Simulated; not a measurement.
**Structure search for LaBi**

Method: DFT PBE, scalar-relativistic, plane waves, PAW. Settings: cutoff 420 eV, Γ-centred meshes spaced at most about 0.3 Å⁻¹, and about 0.25 Å⁻¹ or finer for metals (2π included), Gaussian smearing. No spin polarisation.

Energies over the elements count from the elements' standard structures at the same level, with no fitted energy shifts.

All energies are static (0 K, no zero-point motion). Larger cells and other orderings weren't all tried, so the list isn't exhaustive. Spin–orbit coupling, which can matter for Bi, is left out.

Invented guesses and database cells were relaxed alike, and ends that match in structure were merged. ΔE counts from the first row. Coordination counts all near atoms (those within 1.25 times the shortest distance at each site; a plus sign parts nearer from farther groups). The ends were matched against large subsets of the Crystallography Open Database and the Materials Project, so a missing match doesn't prove that a structure is unreported.

```tsv
#	reached from	type and space group	atoms	Å³/atom	coordination	ΔE (meV/atom)	gap on mesh (eV)	in databases
1	a Materials Project cell	rock salt, Fm-3m (No. 225)	2	36.9	La 6, Bi 6	0	0.00	Materials Project, matches COD
2	PrNd type (P-6m2)	tungsten carbide, P-6m2 (No. 187)	2	37.9	La 6+2, Bi 6+2	208	0.00	no match
3	GdZn type (Pm-3m)	caesium chloride, Pm-3m (No. 221)	2	33.3	La 8+6, Bi 8+6	232	0.00	no match
```

The lowest: Space group Fm-3m (No. 225), cubic, a = 6.660 Å. La has 6 Bi at 3.33 Å; Bi is surrounded by 6 La at 3.33 Å. Its energy over the elements is −1.07 eV/atom. It is a structure that the Crystallography Open Database (COD) lists.

Space group Fm-3m (No. 225). a = 6.660 Å, b = 6.660 Å, c = 6.660 Å, α = 90.00°, β = 90.00°, γ = 90.00°
```json
{"atom": "La", "site": "4b", "symmetry": "m-3m", "x": "0.5000", "y": "0.0000", "z": "0.0000"}
{"atom": "Bi", "site": "4a", "symmetry": "m-3m", "x": "0.0000", "y": "0.0000", "z": "0.0000"}
```

The second: Space group P-6m2 (No. 187), hexagonal, a = 4.568 Å, c = 4.198 Å. La has 6 Bi at 3.37 Å and 2 La at 4.20 Å; Bi is surrounded by 6 La at 3.37 Å. Counting all near atoms, the first has La 6, Bi 6 and the second has La 6+2, Bi 6+2. Cells relaxed within their symmetry can be saddle points. Some structure types and database cells were kept out of the candidates from the start, so a known form may be missing.
